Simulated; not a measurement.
**Debugging a calculation of Sc₂Al**

Intended: Sc₂Al, PBEsol, plane waves and PAW. The input:

```yaml
crystal:
  lattice:
    - [4.8926114005, 0.0, 0.0]
    - [-2.4463057002, 4.2371257637, 0.0]
    - [0.0, 0.0, 6.16142057]
  atoms:
    - { symbol: Sc, position: [0.0, 0.0, 0.0] }
    - { symbol: Sc, position: [0.0, 0.0, 0.5] }
    - { symbol: Sc, position: [0.3333333333, 0.6666666667, 0.75] }
    - { symbol: Sc, position: [0.6666666667, 0.3333333333, 0.25] }
    - { symbol: Al, position: [0.3333333333, 0.6666666667, 0.25] }
    - { symbol: Al, position: [0.6666666667, 0.3333333333, 0.75] }
basis:
  ecutwfc: 420
kpoints:
  mp_grid: { grid: [12, 12, 6] }
hamiltonian:
  xc: pbesol
scf:
  occupations: { method: gaussian, width: 0.1 }
  n_extra_bands: 0
output:
  forces: true
  stress: true
  eigenvalues: true
```

Command:

```bash
dft run input.yaml --threads 1 --pin off --max-ram 2560MiB --backend cpu --events-out ev --progress --plain --runs-dir out
```

The program printed:

```text
Error: inconsistent input (scf.n_extra_bands, scf.occupations.method): n_bands = 25 leaves no empty band above the 25 bands per channel that the deck's 50 electrons occupy, and the occupations search for the Fermi level (a smearing at a finite width, or tetrahedra): a level found among occupied bands alone can fill a metal as an insulator …
```

Problem. Which fault does the input hold?
A. A functional's name that the program doesn't know
B. A charge on a gapped cell under fixed occupations
C. No empty bands beside a smearing
D. Cartesian positions typed as fractional ones
E. A cutoff far under the potentials' need

Solution. C. A smearing spreads electrons over states above the Fermi level, and these must be among the bands solved. The cure is more bands.

Fix:

```diff
 scf:
-  n_extra_bands: 0
```

The mended run converges, with a pressure of -2.06 GPa, no gap.

The mended run took 19 s on 1 thread of Intel(R) Xeon(R) Platinum 8259CL CPU @ 2.50GHz (Skylake/Cascade Lake) (shared host), peak memory 0.54 GiB.